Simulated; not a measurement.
**Ti3GeC2: tuning threads**

Crystal: Ti3GeC2.

```
Ge Ti C
1.0
     3.09232    0.00000    0.00000
    -1.54616    2.67803    0.00000
     0.00000    0.00000   17.81361
Ge Ti C
2 6 4
Direct
  0.00000 0.00000 0.25000
  0.00000 0.00000 0.75000
  0.00000 0.00000 0.50000
  0.00000 0.00000 0.00000
  0.66667 0.33333 0.63300
  0.33333 0.66667 0.36700
  0.33333 0.66667 0.13300
  0.66667 0.33333 0.86700
  0.66667 0.33333 0.07202
  0.33333 0.66667 0.92798
  0.33333 0.66667 0.57202
  0.66667 0.33333 0.42798
```

The cell is a database's computed one.

| Quantity | Value |
| --- | --- |
| Program | unnamed code |
| Task | tuning run |
| Functional | PBE |
| Potentials or basis | all-electron PAW datasets made for the crystal |
| Cutoff | 360 eV (chosen from the basis error) |
| k mesh | 10 × 10 × 2 |
| Occupations | fermi-dirac, width 0.05 eV |
| Spin | no spin polarisation |

These are the settings of the first run; the series varies threads, with any setting tied to it.

Hardware: Arm Neoverse N1.

```
threads  energy less the last converged row (meV/atom)  SCF cycles  wall time (s)  peak memory (GiB)
     56                                           0.00          13            7.6                3.3
     32                                           0.00          13            8.7                3.3
     16                                           0.00          13             13                2.6
      8                                           0.00          13             23                2.1
      4                                           0.00          13             42                1.8
```

Fastest here: 56 (7.6 s), level within noise with 32; slowest of those that converged: 4 (42 s). These are single runs, one after another on one machine, so differences under about a fifth mean little.
